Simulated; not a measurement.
Crystal: FePbO3.

```
CELL_PARAMETERS angstrom
3.94754 0.00000 0.00000
0.00000 3.94754 0.00000
0.00000 0.00000 3.94754
ATOMIC_POSITIONS crystal
Pb 0.00000 0.00000 0.00000
Fe 0.50000 0.50000 0.50000
O 0.00000 0.50000 0.50000
O 0.50000 0.00000 0.50000
O 0.50000 0.50000 0.00000
```

Measurements of this composition are mostly on another form, of space group No. 63.

Base run:

```yaml
Program: an electronic-structure code
Functional: r2SCAN
Potentials_or_basis: built-in PAW
Cutoff: "500 eV (not typed: the program's choice for these potentials)"
k_mesh: 7 × 7 × 7
Occupations: fermi-dirac, width 0.05 eV
Spin: collinear spin, ferromagnetic start
Starting_moments: "[0.0, 3.0, 0.0, 0.0, 0.0] μB"
```

Its results: band gap on the k mesh none (metal or under the smearing width); pressure -9.7 GPa; net moment 4.01 μB per cell; site moments Pb +0.02; Fe +3.31; O +0.13 μB.

Question: The run is repeated on the same cell with these changes: functional from r2SCAN to LDA; cutoff from 500 eV (not typed: the program's choice for these potentials) to 420 eV (not typed: the program's choice for these potentials). What comes out?

Answer: Band gap on the k mesh none (metal or under the smearing width); pressure -18.3 GPa; net moment 3.78 μB per cell; site moments Pb +0.03; Fe +2.84; O +0.19 μB.

Caveats: spin-orbit coupling is left out, which moves the levels of the heavy elements; a cell with one magnetic atom can't hold antiferromagnetic order, which such compounds often take; semilocal functionals often make such compounds metallic where correlation or magnetic order opens a gap, which also shifts bond lengths; the PAW data sets come from PBE, with cores solved anew for the run's functional, which leaves a small shift of forces and pressure; the magnetic or orbital state may not be the lowest (some runs).

Wall time of the runs with 5 atoms in the input: LDA band structure, 14 s; r2SCAN band structure, 23 s. They ran on 2 threads of Arm Neoverse V1. Launch command: `dft run input.yaml --threads 2 --pin off --max-ram 5632MiB --backend cpu --events-out ev --progress --plain --runs-dir out`. Each time covers all that its run computed. The hosts were shared, and the program was a development build.
